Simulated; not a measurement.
# Step by step: ThAs, 15 steps of 3.0 fs from 800 K

Computed with an electronic-structure code, DFT, PBE, all-electron LAPW, scalar-relativistic.

Command: `dft run input.yaml --threads 2 --pin off --max-ram 4096MiB --backend cpu --events-out ev --progress --plain --runs-dir out` The run took 7.8 min on 2 threads of Intel(R) Xeon(R) 6975P-C (Granite Rapids), with other jobs on the host, peak memory 0.87 GiB.

```yaml
crystal:
  lattice:
    - [0.0, 5.972, 5.972]
    - [2.986, 0.0, 2.986]
    - [2.986, 2.986, 0.0]
  atoms:
    - { symbol: Th, position: [0.0, 0.0, 0.0] }
    - { symbol: Th, position: [0.5, 0.0, 0.0] }
    - { symbol: As, position: [0.25, 0.5, 0.5] }
    - { symbol: As, position: [0.75, 0.5, 0.5] }
kpoints:
  mp_grid: { grid: [3, 6, 6] }
scf:
  occupations: { method: fermi_dirac, width: 0.08 }
hamiltonian:
  xc: pbe
  pseudopotentials: { kind: all_electron, lapw: { basis_error: 0.001 } }
output:
  forces: true
  stress: true
md:
  timestep: 3.0
  n_steps: 15
  ensemble: nve
  temperature: 800
  initial_velocities: maxwell_boltzmann
  seed: 762307
```

No spin–orbit coupling, which matters for the heavy atoms here.

The geometry is COD entry 9008741, unchecked; take it as a test cell.

Each frame lists Cartesian positions (Å) and forces (eV/Å). Free energies count from the first step, -1561659.0458 eV.

Step 0 (t = 0.0 fs): E = 0.0 meV, T = 800 K, conserved energy 0.0 meV

```
Th    0.0000    0.0000    0.0000     0.000   0.000   0.000
Th    0.0000    2.9860    2.9860     0.000   0.000   0.000
As    2.9860    2.9860    2.9860     0.000   0.000   0.000
As    2.9860    5.9720    5.9720     0.000   0.000   0.000
```

Step 1 (t = 3.0 fs): E = +1.9 meV, T = 795 K, conserved energy 0.0 meV

```
Th   -0.0063   -0.0030    0.0042     0.062   0.051   0.000
Th    0.0055    2.9864    2.9789    -0.035   0.036   0.092
As    2.9870    2.9845    2.9826    -0.017   0.008   0.022
As    2.9877    5.9816    5.9843    -0.011  -0.095  -0.115
```

Step 2 (t = 6.0 fs): E = +7.6 meV, T = 781 K, conserved energy 0.0 meV

```
Th   -0.0126   -0.0060    0.0085     0.124   0.104   0.000
Th    0.0109    2.9868    2.9718    -0.070   0.071   0.180
As    2.9879    2.9829    2.9793    -0.034   0.015   0.044
As    2.9894    5.9912    5.9964    -0.020  -0.190  -0.224
```

Step 3 (t = 9.0 fs): E = +16.7 meV, T = 757 K, conserved energy 0.0 meV

```
Th   -0.0189   -0.0090    0.0127     0.184   0.157  -0.001
Th    0.0163    2.9872    2.9648    -0.106   0.104   0.263
As    2.9888    2.9814    2.9760    -0.051   0.023   0.067
As    2.9910    6.0005    6.0083    -0.027  -0.283  -0.328
```

Step 4 (t = 12.0 fs): E = +28.9 meV, T = 726 K, conserved energy +0.1 meV

```
Th   -0.0251   -0.0119    0.0170     0.242   0.210  -0.005
Th    0.0217    2.9877    2.9579    -0.143   0.134   0.340
As    2.9897    2.9799    2.9727    -0.067   0.030   0.089
As    2.9927    6.0095    6.0198    -0.032  -0.375  -0.425
```

Step 5 (t = 15.0 fs): E = +43.8 meV, T = 687 K, conserved energy +0.1 meV

```
Th   -0.0312   -0.0147    0.0212     0.298   0.262  -0.010
Th    0.0271    2.9882    2.9511    -0.180   0.163   0.413
As    2.9904    2.9785    2.9696    -0.082   0.038   0.112
As    2.9943    6.0181    6.0308    -0.036  -0.463  -0.514
```

Step 6 (t = 18.0 fs): E = +60.9 meV, T = 643 K, conserved energy +0.1 meV

```
Th   -0.0371   -0.0174    0.0255     0.352   0.312  -0.018
Th    0.0323    2.9888    2.9444    -0.218   0.188   0.480
As    2.9911    2.9771    2.9666    -0.096   0.046   0.134
As    2.9958    6.0261    6.0412    -0.038  -0.546  -0.595
```

Step 7 (t = 21.0 fs): E = +79.5 meV, T = 595 K, conserved energy +0.2 meV

```
Th   -0.0430   -0.0200    0.0297     0.405   0.360  -0.030
Th    0.0375    2.9895    2.9380    -0.256   0.210   0.542
As    2.9917    2.9757    2.9638    -0.109   0.053   0.156
As    2.9973    6.0335    6.0510    -0.040  -0.623  -0.669
```

Step 8 (t = 24.0 fs): E = +99.2 meV, T = 545 K, conserved energy +0.2 meV

```
Th   -0.0487   -0.0225    0.0339     0.455   0.404  -0.044
Th    0.0426    2.9902    2.9317    -0.295   0.229   0.600
As    2.9921    2.9744    2.9611    -0.120   0.061   0.177
As    2.9988    6.0401    6.0599    -0.040  -0.694  -0.733
```

Step 9 (t = 27.0 fs): E = +119.3 meV, T = 493 K, conserved energy +0.3 meV

```
Th   -0.0542   -0.0248    0.0381     0.503   0.444  -0.063
Th    0.0476    2.9910    2.9257    -0.334   0.244   0.654
As    2.9924    2.9732    2.9587    -0.129   0.068   0.197
As    3.0002    6.0460    6.0680    -0.039  -0.757  -0.789
```

Step 10 (t = 30.0 fs): E = +139.2 meV, T = 442 K, conserved energy +0.3 meV

```
Th   -0.0596   -0.0269    0.0423     0.548   0.479  -0.085
Th    0.0524    2.9920    2.9199    -0.373   0.256   0.704
As    2.9926    2.9720    2.9564    -0.136   0.076   0.216
As    3.0015    6.0510    6.0752    -0.039  -0.811  -0.835
```

Step 11 (t = 33.0 fs): E = +158.4 meV, T = 393 K, conserved energy +0.3 meV

```
Th   -0.0647   -0.0289    0.0465     0.592   0.508  -0.111
Th    0.0571    2.9930    2.9144    -0.413   0.265   0.749
As    2.9926    2.9710    2.9545    -0.141   0.083   0.234
As    3.0029    6.0550    6.0814    -0.038  -0.856  -0.873
```

Step 12 (t = 36.0 fs): E = +176.3 meV, T = 346 K, conserved energy +0.3 meV

```
Th   -0.0696   -0.0307    0.0506     0.633   0.531  -0.140
Th    0.0617    2.9941    2.9092    -0.453   0.270   0.792
As    2.9924    2.9700    2.9528    -0.143   0.090   0.250
As    3.0041    6.0581    6.0866    -0.037  -0.891  -0.901
```

Step 13 (t = 39.0 fs): E = +192.7 meV, T = 304 K, conserved energy +0.4 meV

```
Th   -0.0743   -0.0323    0.0546     0.671   0.546  -0.173
Th    0.0661    2.9953    2.9042    -0.492   0.271   0.830
As    2.9921    2.9692    2.9513    -0.143   0.097   0.264
As    3.0054    6.0601    6.0908    -0.036  -0.915  -0.921
```

Step 14 (t = 42.0 fs): E = +207.1 meV, T = 267 K, conserved energy +0.4 meV

```
Th   -0.0787   -0.0337    0.0586     0.708   0.555  -0.210
Th    0.0703    2.9966    2.8996    -0.531   0.269   0.866
As    2.9916    2.9684    2.9502    -0.140   0.104   0.276
As    3.0066    6.0610    6.0939    -0.037  -0.928  -0.932
```

Step 15 (t = 45.0 fs): E = +219.3 meV, T = 236 K, conserved energy +0.4 meV

```
Th   -0.0829   -0.0348    0.0625     0.742   0.556  -0.249
Th    0.0743    2.9980    2.8953    -0.569   0.264   0.898
As    2.9909    2.9678    2.9494    -0.134   0.110   0.286
As    3.0077    6.0609    6.0959    -0.038  -0.930  -0.935
```

(1) What is the mean temperature over the last 8 frames?

Results:

(1) 378 K; so short a run of so small a cell isn't equilibrated.
